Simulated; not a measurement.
Calculated ³⁷Cl NMR of the central transition for CsCdCl3

Cell: a structure deposited in the COD, its atoms then relaxed with PBE in this cell.

```yaml
crystal:
  lattice:
    - [7.41800, 0.00000, 0.00000]
    - [-3.70900, 6.42418, 0.00000]
    - [0.00000, 0.00000, 18.39000]
  atoms:
    - { symbol: Cs, position: [0.33333, 0.66667, 0.08596] }
    - { symbol: Cs, position: [0.66667, 0.33333, 0.58596] }
    - { symbol: Cs, position: [0.33333, 0.66667, 0.41404] }
    - { symbol: Cs, position: [0.66667, 0.33333, 0.91404] }
    - { symbol: Cs, position: [0.00000, 0.00000, 0.25000] }
    - { symbol: Cs, position: [0.00000, 0.00000, 0.75000] }
    - { symbol: Cd, position: [0.33333, 0.66667, 0.83881] }
    - { symbol: Cd, position: [0.66667, 0.33333, 0.33881] }
    - { symbol: Cd, position: [0.33333, 0.66667, 0.66119] }
    - { symbol: Cd, position: [0.66667, 0.33333, 0.16119] }
    - { symbol: Cd, position: [0.00000, 0.00000, 0.00000] }
    - { symbol: Cd, position: [0.00000, 0.00000, 0.50000] }
    - { symbol: Cl, position: [0.50367, 0.00734, 0.25000] }
    - { symbol: Cl, position: [0.49633, 0.50367, 0.75000] }
    - { symbol: Cl, position: [0.99266, 0.49633, 0.25000] }
    - { symbol: Cl, position: [0.49633, 0.99266, 0.75000] }
    - { symbol: Cl, position: [0.50367, 0.49633, 0.25000] }
    - { symbol: Cl, position: [0.00734, 0.50367, 0.75000] }
    - { symbol: Cl, position: [0.83422, 0.66844, 0.08200] }
    - { symbol: Cl, position: [0.16578, 0.83422, 0.58200] }
    - { symbol: Cl, position: [0.33156, 0.16578, 0.08200] }
    - { symbol: Cl, position: [0.16578, 0.33156, 0.58200] }
    - { symbol: Cl, position: [0.83422, 0.16578, 0.08200] }
    - { symbol: Cl, position: [0.66844, 0.83422, 0.58200] }
    - { symbol: Cl, position: [0.33156, 0.16578, 0.41800] }
    - { symbol: Cl, position: [0.16578, 0.83422, 0.91800] }
    - { symbol: Cl, position: [0.83422, 0.66844, 0.41800] }
    - { symbol: Cl, position: [0.66844, 0.83422, 0.91800] }
    - { symbol: Cl, position: [0.83422, 0.16578, 0.41800] }
    - { symbol: Cl, position: [0.16578, 0.33156, 0.91800] }
```

Sites (sets of like atoms) are named by element and the number of their first atom in this list.

All values are calculated (DFT, PBE, plane waves and PAW, scalar-relativistic, 420 eV cutoff, Γ-centred 5×5×2 k-points, Fermi–Dirac smearing 0.02 eV), not measured.

³⁷Cl has I = 3/2 and Q = -63.93 mb (Pyykkö 2018); at 16.4 T its Larmor frequency is ν₀ = 57.0 MHz. Only the quadrupole interaction is simulated: positions count from each site's isotropic chemical shift, and shift anisotropy, dipolar and J coupling are left out.

(1) Simulate the second-order pattern (static powder, Gaussian broadening 40 kHz) of site Cl19 (2 Cd at 2.60–2.61 Å, angle 179°).

Answers

(1) The calculation gives C_Q = -21.6 MHz and η = 0.01, so ν_Q = 10.8 MHz and the centre of gravity lies at -3574 ppm (-204 kHz).

(offset (kHz), height): (-756.8, 0), (-725.7, 3), (-694.7, 46), (-663.6, 100), (-632.5, 71), (-601.4, 52), (-570.4, 44), (-539.3, 39), (-508.2, 36), (-477.2, 33), (-446.1, 31), (-415.0, 30), (-383.9, 29), (-352.9, 28), (-321.8, 27), (-290.7, 26), (-259.6, 26), (-228.6, 25), (-197.5, 25), (-166.4, 25), (-135.4, 25), (-104.3, 25), (-73.2, 25), (-42.1, 25), (-11.1, 23), (20.0, 20), (51.1, 20), (82.1, 20), (113.2, 21), (144.3, 22), (175.4, 23), (206.4, 25), (237.5, 27), (268.6, 30), (299.6, 36), (330.7, 47), (361.8, 71), (392.9, 41), (423.9, 3), (455.0, 0)

At Cl19 V_zz points along the line of its two bonds (within 1°).

With ν_Q/ν₀ up to 0.19, terms beyond second order are no longer negligible.

Without spin–orbit coupling (the program notes it for Cd) the gradients can shift by some per cent, and by up to a factor of two, as the program warns.

The relaxation (5 steps) took 4.4 min of wall time (4.4 min of CPU time) and 2.1 GiB at its peak, on 1 thread of Intel Xeon Platinum 8488C (Sapphire Rapids) (x86_64; 2 cores open to the job, memory cap 3.0 GiB, no GPU), a shared host with a load of 0.1 a core.
